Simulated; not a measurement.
Runs of the program on HfS2. It takes space group P-3m1 (No. 164, trigonal). The conventional cell has a = 3.640 Å, b = 3.640 Å, c = 6.056 Å, α = 90.00°, β = 90.00°, γ = 120.00°. Hf (site symmetry -3m) has 6 S at 2.54 Å as nearest neighbours. S (site symmetry 3m) is surrounded by 3 Hf at 2.54 Å. The cell is a database's computed one.

| task | level | cell | k mesh | smearing | points for each segment of the path | gap on the mesh (eV) | pressure (GPa) | relaxed volume (Å³/atom) | largest force (eV/Å) |
| --- | --- | --- | --- | --- | --- | --- | --- | --- | --- |
| band structure | BLYP | as given | 8 × 8 × 5 | fermi-dirac 0.05 eV | 14 | 1.23 | 5.6 | - | 0.43 |
| band structure | revPBE | as given | 8 × 8 × 5 | fermi-dirac 0.05 eV | 14 | 1.26 | (b) | - | 0.29 |
| relaxation of cell and atoms | revPBE | relaxed | 8 × 8 × 5 | fermi-dirac 0.05 eV | - | (d) | 0.0 | 30.73 | - |
| single point | RPBE | as given | 8 × 8 × 5 | gaussian 0.05 eV | - | (c) | 4.2 | - | 0.33 |
| Born charges and dielectric tensor | PBEsol | as given | 8 × 8 × 5 | fixed | - | 1.11 | - | - | - |
| relaxation of cell and atoms | revPBE+D3(BJ) | relaxed | 8 × 8 × 5 | fermi-dirac 0.05 eV | - | 0.73 | 0.0 | 20.92 | - |
| phonons | PBE | as given | 6 × 6 × 4 | fixed | - | 1.21 | - | - | - |
| relaxation of cell and atoms | revPBE+D4 | relaxed | 8 × 8 × 5 | fermi-dirac 0.05 eV | - | 0.90 | 0.0 | (a) | - |

Alike in all rows: potentials or basis built-in PAW; no spin polarisation; cutoff (eV) 420.

Question: Estimate the missing entries.

Answer: (a) 21.58; (b) 3.6; (c) 1.27; (d) 1.40.

Caveats: spin-orbit coupling is left out, which moves the levels of the heavy elements; the PAW data sets come from PBE, with cores solved anew for the run's functional, which leaves a small shift of forces and pressure (some runs); this functional lacks dispersion, which binds the layers, so the pressure and a relaxed spacing across them are unreliable (some runs); odd divisions of the mesh miss points on the zone boundary, where band edges often lie, so the gap on the mesh can be too wide (some runs); the plane-wave basis is chosen anew once the cell has moved, so the energies of steps on either side of that aren't comparable (some runs); the volume moved by over 15 % (some runs); this functional lacks dispersion, which binds the layers, so the pressure and a relaxed spacing across them are unreliable, and here the layers came unbound (some runs).

A k mesh can miss the band edges, and the runs leave out spin-orbit coupling on Hf.

Run times: 8 timed runs behind this took 2.9 s to 2.4 min of wall time each (median 11 s), on 2 threads of Arm Neoverse V2 or Intel Xeon at 2.7 GHz. Of these: RPBE single point (3 atoms), 2.9 s; BLYP band structure (3 atoms), 6.1 s; revPBE band structure (3 atoms), 8.1 s; revPBE+D4 cell relaxation (3 atoms), 12 s; revPBE cell relaxation (3 atoms), 46 s; PBE phonon run, 2.3 min. Launch command: `dft run input.yaml --threads 2 --pin off --max-ram 5632MiB --backend cpu --events-out ev --progress --plain --runs-dir out`. This isn't a like-for-like benchmark. The hosts were shared with other jobs. The program was a development build.
